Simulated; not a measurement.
This script for a scan of the Hubbard U of TiHgO₃, space group Pm-3m with the program through its Python package holds a mistake.

`tihgo3_plus_u.py`
```python
"""DFT+U scan for TiHgO3."""

import logging
import sys
import warnings

import dft as az
import numpy as np

logging.basicConfig(stream=sys.stdout, format="[%(levelname)s] %(message)s")
logger = logging.getLogger("dft_job")
logger.setLevel(logging.INFO)

XC = "r2scan"
CUTOFF_EV = 500


def count_gap(report):
    # lowest empty less highest filled band, counting bands; zero where they overlap
    return max(report.get("gap_by_band_count_ev") or 0.0, 0.0)


def main() -> None:
    warnings.simplefilter("ignore", az.DeckWarning)

    system = (
        az.Lattice.of((3.92131, 0.0, 0.0), (0.0, 3.92131, 0.0), (0.0, 0.0, 3.92131))
        .atom("Ti", (0.5, 0.5, 0.5))
        .atom("Hg", (0.0, 0.0, 0.0))
        .atom("O", (0.5, 0.5, 0.0))
        .atom("O", (0.5, 0.0, 0.5))
        .atom("O", (0.0, 0.5, 0.5))
    )

    model = (
        system.calculation()
        .functional(XC)
        .basis(CUTOFF_EV)
        .kpoints(6)
        .occupations(az.OccupationsMethod.FIXED)
        .band_table()
    )
    rows = []
    for u in [0.0, 1.5, 3.0, 4.5, 6.0]:
        summary = model.hubbard("Ti", "d", u_eff=u).run(threads=1, pin="off").report
        shell = summary["hubbard"]["n_scf"]
        rows.append((u, count_gap(summary), sum(shell) / len(shell), summary["n_iterations"]))
    lines = [",".join(["U_eff eV", "gap by band count eV", "Ti d occupation (projector)", "iterations"])] + [",".join(f"{v:.4f}" if isinstance(v, float) else str(v) for v in row) for row in rows]
    print("\n".join(lines))
    with open("plus_u.csv", "w") as handle:
        handle.write("\n".join(lines) + "\n")
    logger.info("eigenvalues of the first occupation matrix at the last U, by spin:")
    for channel in summary["hubbard"]["n_eig"][0]:
        print("  ", " ".join(f"{n:.3f}" for n in channel))


if __name__ == "__main__":
    main()
```

`python tihgo3_plus_u.py` gives:
```text
RunWarning: iter 1: σ=0 fill of 25 bands saw a band overlap (occupied 9.9869 eV > unoccupied 9.2513 eV) — on an unconverged iterate often a transient of an unconverged empty band; one that stands at the close is told there (band_overlap_at_count); if the run fails to converge, the spectrum is likely genuinely metallic at σ=0 — use a smearing of finite width or the tetrahedron method (which not every kind of run takes: see the entry of scf.occupations.method in the input reference), with at least one empty band (raise scf.n_extra_bands, or leave it out; where the count is already the smallest k-point's plane-wave count, raise basis.ecutwfc first)
RunWarning: a fill by count may have filled part of one level: at k-index 0 the highest filled band, 9.902132 eV, and the lowest empty band, 9.902132 eV, stand 8.882e-15 eV apart, within the solve's uncertainty, 3.162e-4 eV. If they are one level, whatever splits it, however little, can move the result. A smearing (`scf.occupations.method` with a `width`) well over the split that the run's distortions make, where the deck can take one, can fill the level evenly. On an open shell (a free atom, a radical) an even fill, a smearing's or one that the run's symmetry operations hold, can lie tenths of an eV above a state that splits the level, and an energy difference taken against it is then off by as much. To look for that state on an open shell, re-run with `crystal.symmetry.detect: false`, without `crystal.symmetry.time_reversal: true` (on a non-collinear deck from a starting moment too), where the deck allows it, and compare the energies; that run can end on one of several states, or fail to converge. If the gap is true, a tighter SCF threshold (`scf.convergence.dr2_threshold`, or `saddle.dr2_threshold`, `phonons.dr2_threshold` by `fd` or `hamiltonian.hubbard.lr.dr2_threshold` where [...]
RunWarning: the bands overlap at the fill by count (25 filled at each k-point of a channel): the highest filled level, 10.666485 eV at k-index 9, stands 0.7644 eV over the lowest empty one, 9.902132 eV at k-index 0, so that a fill of the lowest levels lies lower and no gap is reported. A metal, or a carrier in a host's bands, wants a smearing of finite width or the tetrahedron method (`scf.occupations.method`). A defect's level that its images broaden is meant whole, and this fill is then the right one; a shifted mesh or single k-points narrow the overlap
Traceback (most recent call last):
  File "tihgo3_plus_u.py", line 58, in <module>
    main()
    ~~~~^^
  File "tihgo3_plus_u.py", line 45, in main
    summary = model.hubbard("Ti", "d", u_eff=u).run(threads=1, pin="off").report
              ~~~~~~~~~~~~~~~~~~~~~~~~~~~~~~~~~~~~~^^^^^^^^^^^^^^^^^^^^^^
  ...
dft.NonConvergedError: did not converge after 100 iterations: dr2 = 4.91e-7 (threshold 1.00e-7), under the density mixer `msr1`, which `scf.mixing.algorithm: auto` chose by the deck's other keys (type `scf.mixing.algorithm: msr1` to keep it); at k-index 0, counted from 0 in this SCF's own list of k-points, the highest band that the last eigensolve's fill by count filled, 9.961462 eV, and the lowest that it left empty, 9.961462 eV, lay 5.578e-13 eV apart, the closest at any k-point: where those lie closer than the levels still move from one iteration to the next, and no symmetry of the run holds them equal, such a fill need not settle, and opposed starting moments at zero total moment, or else a narrow smearing, may settle it (`scf.occupations.method`, Limitations, in the input reference); raise `scf.max_iter`, which need not help a stalled SCF, or adjust the mixing (`scf.mixing`) or, under a smearing, its width (`scf.occupations.width`, in either direction: another width is another result); this SCF holds its density and magnetisation to the symmetry operations that it keeps, and cannot end on a state that breaks one of them: if the state sought breaks one, re-run with [...]
```
(Warnings from the package without file and line, shortened, repeats left out; library frames cut from the traceback.)

Why does it end like this?

The fault: fixed occupations, though the bands overlap at this level of theory. The correction:

```diff
--- before
+++ after
@@ -15,2 +15,4 @@
 CUTOFF_EV = 500
+SMEARING = "fermi_dirac"
+WIDTH_EV = 0.1
 
@@ -39,3 +41,3 @@
         .kpoints(6)
-        .occupations(az.OccupationsMethod.FIXED)
+        .occupations(SMEARING, width=WIDTH_EV)
         .band_table()
```

The mended script runs so:

`python tihgo3_plus_u.py` gives:
```text
U_eff eV,gap by band count eV,Ti d occupation (projector),iterations
0.0000,0.0000,2.2528,9
1.5000,0.0000,2.1893,9
3.0000,0.0000,2.1233,9
4.5000,0.0000,2.0553,10
6.0000,0.0000,1.9852,9
[INFO] eigenvalues of the first occupation matrix at the last U, by spin:
   0.139 0.139 0.139 0.288 0.288
```

What to keep in mind:
- The run is spin-unpolarised.
- The mesh is modest for a metal, so energies can be off by several to tens of meV an atom and pressures by half a GPa or more; differences at equal mesh fare better.
- A gap by band count of zero or less means overlapping bands, a metal.
- A Hubbard U without spin forces both spins into the same orbitals, which can open a gap or pick a state that a spin-polarised run wouldn't.
- This cell is a computed structure, which may not be the phase found in nature.
- Levels are Kohn-Sham eigenvalues on this mesh, without spin-orbit coupling.
- Shell occupations and the effect of U depend on the projectors; a run with no .spin step is spin-unpolarised, and each U may end in a state that isn't the lowest.
- The script silences the warnings on its input, which a real study should read.
- Timing: 29 s on 1 thread of Arm Neoverse V1, with other jobs on the host, peak memory 0.54 GiB.
